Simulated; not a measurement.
A plane-wave DFT run (scalar-relativistic PAW potentials unless the input names others): input and command.

```yaml
crystal:
  lattice:
    - [4.3593918176, -0.0165769184, -0.0172815174]
    - [0.9582665057, 6.9079532621, 0.0049817252]
    - [1.9663222678, 0.8915036021, 6.9650474847]
  atoms:
    - { symbol: P, position: [0.6083574806, 0.1425784088, 0.9618359211] }
    - { symbol: P, position: [0.3916425194, 0.8574215912, 0.0381640789] }
    - { symbol: I, position: [0.4293137387, 0.227240753, 0.6580165291] }
    - { symbol: I, position: [0.5706862613, 0.772759247, 0.3419834709] }
    - { symbol: I, position: [0.1737792236, 0.3095226745, 0.1983356885] }
    - { symbol: I, position: [0.8262207764, 0.6904773255, 0.8016643115] }
basis:
  ecutwfc: 30
kpoints:
  mp_grid: { grid: [6, 4, 4] }
hamiltonian:
  xc: pbe
  dispersion: d3bj
scf:
  occupations: { method: gaussian, width: 0.02 }
  max_iter: 80
output:
  forces: true
  eigenvalues: true
  stress: true
```

```bash
dft run input.yaml --threads 2 --pin off --max-ram 5120MiB --backend cpu --events-out ev --progress --plain --runs-dir out
```

Abridged log:
```
Pseudopotentials: kind: paw
Pseudopotential: P, paw, valence charge 5, recommended cutoff 420 eV (normal)
Pseudopotential: I, paw, valence charge 17, recommended cutoff 420 eV (normal)
Functional definition: PBE
Crystal: 6 atoms, lattice volume = 210.060 Å³
Basis set: ecut = 30 eV, 81 PW (Γ), exchange–correlation on 16×30×30 points (8 copies of the dense FFT grid, shifted against one another)
Bands: 47, of which v1, the nominal top of the filled ones, is band 39 counted from 1 (38 counted from 0)
Symmetry: 2 space group operations
Space group: P-1 (ITA 2), of the structure as read, at distance tolerance 5.9e-5 Å
k-points: 52 of 96
Initial density: superposition of atomic densities (neutral atoms: chi_scale 0, normalization atom), corrected by the library's trained network
Initial wavefunctions: pseudopotential atomic-orbital guess
Functional: x = pbe(κ = 0.804, μ = 0.21951497), c = pbe(β = 0.06672455)
SCF iter   1: F=—  HF=-29273.467327 eV  |F-HF|=—  |Δ(HF+E_count)|=         —  Δρ=1.24e0  dr2=3.81e3  ethr=1.77e-3  ⟨swp⟩=1.0  Hψ=4076  notcnv=0
SCF iter   2: F=—  HF=-26373.734821 eV  |F-HF|=—  |Δ(HF+E_count)|=    2.90e3  Δρ=1.87e-1  dr2=2.44e2  ethr=1.77e-3  ⟨swp⟩=5.1  Hψ=11534  notcnv=0  defer=121
SCF iter   3: F=—  HF=-26254.899593 eV  |F-HF|=—  |Δ(HF+E_count)|=    1.19e2  Δρ=3.92e-2  dr2=7.95e0  ethr=1.77e-3  ⟨swp⟩=4.2  Hψ=6809  notcnv=0  defer=160
SCF iter   4: F=—  HF=-26251.111760 eV  |F-HF|=—  |Δ(HF+E_count)|=    3.79e0  Δρ=8.21e-3  dr2=5.73e-1  ethr=1.77e-3  ⟨swp⟩=2.6  Hψ=4428  notcnv=0  defer=164
SCF iter   5: F=—  HF=-26250.974453 eV  |F-HF|=—  |Δ(HF+E_count)|=   1.37e-1  Δρ=1.47e-3  dr2=1.90e-2  ethr=7.35e-4  ⟨swp⟩=2.2  Hψ=3516  notcnv=0  defer=161
SCF iter   6: F=—  HF=-26250.971356 eV  |F-HF|=—  |Δ(HF+E_count)|=   3.10e-3  Δρ=4.50e-4  dr2=2.50e-3  ethr=2.44e-5  ⟨swp⟩=2.3  Hψ=3720  notcnv=0  defer=164
SCF iter   7: F=—  HF=-26250.970921 eV  |F-HF|=—  |Δ(HF+E_count)|=   4.35e-4  Δρ=9.33e-5  dr2=4.15e-5  ethr=3.21e-6  ⟨swp⟩=2.0  Hψ=3149  notcnv=0  defer=164
SCF iter   8: F=—  HF=-26250.417724 eV  |F-HF|=—  |Δ(HF+E_count)|=   5.53e-1  Δρ=1.83e-4  dr2=1.50e-4  ethr=5.32e-8  ⟨swp⟩=3.1  Hψ=5360  notcnv=0  defer=164
SCF iter   9: F=—  HF=-26250.417702 eV  |F-HF|=—  |Δ(HF+E_count)|=   2.18e-5  Δρ=1.25e-4  dr2=7.61e-5  ethr=5.32e-8  ⟨swp⟩=1.0  Hψ=2295  notcnv=0  defer=164
SCF iter  10: F=—  HF=-26250.417686 eV  |F-HF|=—  |Δ(HF+E_count)|=   1.62e-5  Δρ=6.14e-5  dr2=1.82e-5  ethr=5.32e-8  ⟨swp⟩=1.2  Hψ=2293  notcnv=0  defer=164
SCF iter  11: F=—  HF=-26250.417681 eV  |F-HF|=—  |Δ(HF+E_count)|=   4.55e-6  Δρ=1.96e-5  dr2=1.78e-6  ethr=2.33e-8  ⟨swp⟩=1.2  Hψ=2295  notcnv=0  defer=164
SCF iter  12: F=-26250.417681 eV  HF=-26250.417681 eV  |F-HF|=4.49e-9  |Δ(HF+E_count)|=   4.61e-7  Δρ=1.41e-6  dr2=7.79e-9  ethr=1.28e-10  ⟨swp⟩=12.1  Hψ=10982  notcnv=0
SCF 1 converged in 12 iterations: F = -26250.417681 eV  dr2 = 7.79e-9
SCF converged after 12 iterations
Free energy (F): -26250.417681 eV
Harris-Foulkes:  -26250.417681 eV  (|F-HF|=4.49e-9)
Internal energy: -26250.417101 eV  (E = F + TS)
E sigma→0 (E₀):  -26250.417391 eV
Entropy (-TS):   -0.000580 eV (-0.097 meV/atom)
Fermi energy:    18.181537 eV
  E_disp       = -1.852308  (pairwise vdW)
--- Forces (eV/Å), atoms counted from 1 ---
  atom   1  P     23.57910924    -9.30668507     2.23388993
  atom   2  P    -23.57910924     9.30668507    -2.23388993
  atom   3  I    -12.57892136     3.27121001   -20.61662999
  atom   4  I     12.57892136    -3.27121001    20.61662999
  atom   5  I    -10.13205759    11.99537046    18.19354861
  atom   6  I     10.13205759   -11.99537046   -18.19354861
--- Stress (GPa, compression-positive) ---
    -1288.691745     -21.055252       7.129601
      -21.055252   -1313.493678      26.837351
        7.129601      26.837351   -1236.620900
  P = ⅓ Tr σ = -1279.6021 GPa (-12796.021 kbar)
```

What is wrong with this input?

The fault is a cutoff far too low (basis.ecutwfc: 420 → 30, the first being the value of the sound run). Setting it back cures it. The log, from which this was withheld above, says: «Warning: basis.ecutwfc = 30 eV is below the records' recommended 420 eV, and the density's cutoff is lower with it unless basis.ecutrho_ratio is high enough to keep the records' density cutoff: compare with a run at a higher cutoff» The run converged all the same, with an energy at zero smearing 885.8 eV/atom above the reference's, pressure -1279.60 GPa, largest force 25.448 eV/Å, no gap on the mesh, so convergence alone doesn't show that an input is right. A reference run on usual settings, whose relaxation ended at this geometry, converged, and the end of its own relaxation has pressure -0.01 GPa, largest force 0.009 eV/Å, gap on the mesh 1.51 eV.

It took 1.3 s on 2 threads of Arm Neoverse V1, on a shared host, peak memory 0.27 GiB.